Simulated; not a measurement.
A run of the program:

input.yaml

```yaml
crystal:
  lattice:
    - [3.32226218, 0.0, 0.0]
    - [0.0, 3.32226218, 0.0]
    - [0.0, 0.0, 6.10292196]
  atoms:
    - { symbol: Au, position: [0.5, 0.0, 0.63965515] }
    - { symbol: Au, position: [0.0, 0.5, 0.36034485] }
    - { symbol: Ti, position: [0.5, 0.0, 0.13550115] }
    - { symbol: Ti, position: [0.0, 0.5, 0.86449885] }
hamiltonian:
  xc: pbesol
  pseudopotentials: { kind: paw }
  dispersion: d3bjatm
kpoints:
  mp_grid: { grid: [8, 8, 5] }
scf:
  occupations: { method: fermi_dirac, width: 0.05 }
output:
  forces: true
  stress: true
  eigenvalues: true
relax:
  f_tol: 0.01
  max_steps: 40
  cell: { stress_tol: 0.05 }
```

Potentials or basis: built-in PAW.

The run is started by

```sh
$ dft run input.yaml --threads 2 --pin off --max-ram 5632MiB --backend cpu --events-out ev --progress --plain --runs-dir out
```

Hardware: 2 threads of Intel(R) Xeon(R) 6975P-C (Granite Rapids), on a shared host.

Problem. Estimate the wall time of this run.

Solution. It took 13 s on 2 threads of Intel(R) Xeon(R) 6975P-C (Granite Rapids), with other jobs on the host, peak memory 0.48 GiB. Counts: scf iterations 42, plane waves 1275, k points 45, bands 38, ion steps 6.
